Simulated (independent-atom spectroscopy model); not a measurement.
Calculated for a thin film: kinematic factor at the mean atomic weight, Rutherford cross section in the laboratory frame with L'Ecuyer screening, area = atoms × cross section. Energy loss, isotope splitting and nuclear resonances are left out, resolution is ideal, and atoms about as light as the ion give no peak. Conditions: 0.1 MeV ¹H ions, scattering angle 165°.

Task: Which composition gives this spectrum?

```
energy (keV)  relative intensity
        88.0                13.5
        93.5                45.9
        96.0               100.0
```

In this model the signal per atom, relative to the largest, is 0.135 for the peak at 88.0, 0.459 for the peak at 93.5, 1.00 for the peak at 96.0.

A. Ni₃Mo₂P
B. NiMoP
C. NiMo₂P
D. Ni₆Mo₂P₃

Result: B. Assignments: 88.0 P, 93.5 Ni, 96.0 Mo. Intensity over signal per atom gives P 13.5/0.135 ≈ 100, Ni 45.9/0.459 ≈ 100, Mo 100.0/1.00 ≈ 100, in the ratio 1 : 1 : 1.
